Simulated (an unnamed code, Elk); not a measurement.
# TlCl at several volumes, all electrons

```
Tl Cl
1.0
     3.83400    0.00000    0.00000
     0.00000    3.83400    0.00000
     0.00000    0.00000    3.83400
Tl Cl
1 1
Direct
  0.00000 0.00000 0.00000
  0.50000 0.50000 0.50000
```

Atom numbers follow the list: Tl1, Cl2.

The cell is COD entry 9008794, as deposited and not checked against the literature; nothing was relaxed. It is an old determination, and later ones may differ.

Spin–orbit coupling is left out, though it moves levels of the heavy atoms by tenths of an eV or more.

Level of theory: Elk 11.2.3 with local patches, DFT, PBE, all-electron APW+lo, Dirac cores, scalar-relativistic bands.

Numerical set-up: a Γ-centred 6×6×6 k mesh, Fermi–Dirac smearing of 0.0136 eV, R·Kmax = 8 on the mean sphere radius, lmax = 10, no spin polarisation; Elk's stock basis has no local orbital for empty d or f shells, so empty levels can lie too high; the unnamed code's LAPW agrees with Elk's plain run of this crystal within 0.15 eV in the gap (where the two part, Elk's levels and gaps are left out).

Sphere radii are held at Tl 2.80, Cl 2.20 bohr in all runs.

```
               run  gap on the k mesh (eV)  sphere charge Tl1 (e)  sphere charge Cl2 (e)
V/V(cell) = 0.9405                    1.92                 79.419                 15.642
  V/V(cell) = 0.97                       ?                 79.404                 15.636
     V/V(cell) = 1                       ?                 79.391                 15.631
  V/V(cell) = 1.03                    2.16                 79.379                 15.626
  V/V(cell) = 1.06                       ?                 79.369                 15.622
```

Q: Fill in "gap on the k mesh (eV)" for the row "V/V(cell) = 0.97".

A: 2.01.

Q: Give the missing entry: row "V/V(cell) = 1", column "gap on the k mesh (eV)".

A: 2.09.

Q: Give the missing entry: row "V/V(cell) = 1.06", column "gap on the k mesh (eV)".

A: 2.23.

Wall-clock times with 2 atoms in the input: unnamed code, 7.1 s, on one thread of Arm Neoverse N1 or Intel Xeon Platinum 8375C (Ice Lake), where recorded. Time covers all that its run computed. Some hosts were shared with other jobs. The unnamed code was a development build.
